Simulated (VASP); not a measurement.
# Ba2CuWO6 under changes of volume

One of the cells (13.637 Å³/atom); the others are scaled copies at fixed shape and fractional positions:

```
CELL_PARAMETERS angstrom
-2.80053 2.80053 4.34675
2.80053 -2.80053 4.34675
2.80053 2.80053 -4.34675
ATOMIC_POSITIONS crystal
W 0.50000 0.50000 0.00000
Ba 0.25000 0.75000 0.50000
Ba 0.75000 0.25000 0.50000
Cu 0.00000 0.00000 0.00000
O 0.72000 0.72000 0.00000
O 0.28000 0.28000 0.00000
O 0.72800 0.23800 0.96600
O 0.76200 0.72800 0.49000
O 0.27200 0.76200 0.03400
O 0.23800 0.27200 0.51000
```

- Program: VASP 6.6.1
- Functional: PBE
- Potentials or basis: VASP PAW PBE potentials, release 64 (W_sv, Ba_sv, Cu, O)
- Cutoff: 520 eV
- k mesh: 7 × 7 × 7
- Occupations: fermi-dirac, width 0.05 eV
- Spin: no spin polarisation

| volume (Å³/atom) | energy over the lowest point (meV/atom) | pressure (GPa) | largest force (eV/Å) |
| --- | --- | --- | --- |
| 12.567 | 81.85 | 20.5 | 1.977 |
| 12.834 | 51.46 | 15.6 | 1.528 |
| 13.102 | ? | ? | ? |
| 13.637 | 3.77 | 3.7 | 0.374 |
| 13.904 | 0.00 | 0.5 | 0.102 |
| 14.171 | 1.26 | -2.3 | 0.291 |

Question: What does the run at 13.102 Å³/atom give?

Answer: Energy over the lowest point 28.83 meV/atom; pressure 11.2 GPa; largest force 1.113 eV/Å.

Worked out: A Birch-Murnaghan fit of order 3 (a polynomial in V^(-2/3)) to the other rows has its minimum at 13.97 Å³/atom with B0 = V·E''(V) = 153 GPa and B' = 4.7 at fixed shape and positions, which overstates the stiffness. It gives 28.78 meV/atom at 13.102 Å³/atom, against the run's 28.83, and -dE/dV = 11.4 GPa, against 11.2.

Energies are extrapolated to zero smearing.

Caveats: an odd number of electrons without spin polarisation forces a metal; a magnetic or distorted state may lie lower; the run has no spin polarisation.

Timing: 6 timed runs behind this (PBE equation of state; inputs of 10 atoms) took 6.9 to 7.7 min of wall time each (median 7.5 min), on one MPI rank of AMD EPYC 9R45 (Zen 5). Launch command: `mpirun -np 1 vasp_std > vasp.out`. The hosts were shared with other jobs, which can slow a run.
